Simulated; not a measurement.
Start of a relaxation, F put at a hollow Si-Si-Ni site (SiNi2, P6_3/mmc (No. 194), (1 0 1) face):

```xyz
16
Lattice="3.8685 0.0000 0.0000 -1.9342 5.9498 0.0000 0.0000 0.0000 24.9987" Properties=species:S:1:pos:R:3 pbc="T T T"
Si    0.0000    0.2417    8.5000
Ni    1.9342    1.8864    8.7307
Si    0.0000    3.5311    8.9614
Ni    1.9342    4.1599    9.8843
Ni    0.0000    5.8045   10.1150
Ni    0.0000    1.4993   10.3457
Si    1.9342    2.1281   11.2686
Ni    0.0004    3.7254   11.5531
Si    1.9321    5.3598   11.7260
Ni    1.9314    0.1218   12.5126
Ni   -0.0023    1.6959   12.9425
Ni    1.9318    3.1779   13.4169
Si   -0.0025    4.1923   13.9380
Ni    1.9314    5.5740   14.1392
Si    1.9324    1.1442   14.4553
F     0.6423    5.6201   15.4153
```

Method: DFT PBEsol, scalar-relativistic, plane waves, PAW. Cutoff 420 eV; k points 8×5×1 on the computed 16-atom cell (Γ-centred); Gaussian smearing, width 0.10 eV; no spin polarisation. A dipole correction removes the field between periodic images along c.

Atoms 1, 2, 3, 4, 5, 6, 7 (counted from 1) are held. The cell is fixed. Force threshold 0.03 eV/Å.

| step | E − E_final (eV) | largest force (eV/Å) |
| --- | --- | --- |
| 1 | 2.234 | 3.500 |
| 2 | 1.828 | 2.152 |
| 3 | 1.348 | 1.542 |
| 4 | 0.974 | 1.432 |
| 5 | 0.690 | 0.883 |
| 6 | 0.493 | 0.591 |
| 7 | 0.340 | 0.482 |
| 8 | 0.215 | 0.395 |
| 9 | 0.114 | 0.300 |
| 10 | 0.043 | 0.290 |
| 11 | 0.007 | 0.163 |
| 12 | 0.000 | 0.010 |
| 13 | 0.000 | 0.010 |

Problem. What is the final structure?

Solution.
```xyz
16
Lattice="3.8685 0.0000 0.0000 -1.9342 5.9498 0.0000 0.0000 0.0000 24.9987" Properties=species:S:1:pos:R:3 pbc="T T T"
Si    0.0000    0.2417    8.5000
Ni    1.9342    1.8864    8.7307
Si    0.0000    3.5311    8.9614
Ni    1.9342    4.1599    9.8843
Ni    0.0000    5.8045   10.1150
Ni    0.0000    1.4993   10.3457
Si    1.9342    2.1281   11.2686
Ni    0.0019    3.7344   11.5363
Si    1.9433    5.4091   11.6923
Ni    1.9449    0.1338   12.6044
Ni    0.0071    1.7291   13.0641
Ni    1.9404    3.2431   13.2575
Si    0.0072    4.1502   13.9329
Ni    1.9450    5.4974   14.0595
Si    1.9381    1.3419   14.4232
F     0.0148    7.2867   16.0255
```

The end is the local minimum or symmetric point that this start leads to. The slab is only 6.0 Å thick, so the energy isn't converged with thickness.

Cost: 1 run of about 37 core-minutes, on Intel Xeon Platinum 8488C (Sapphire Rapids) (shared hosts).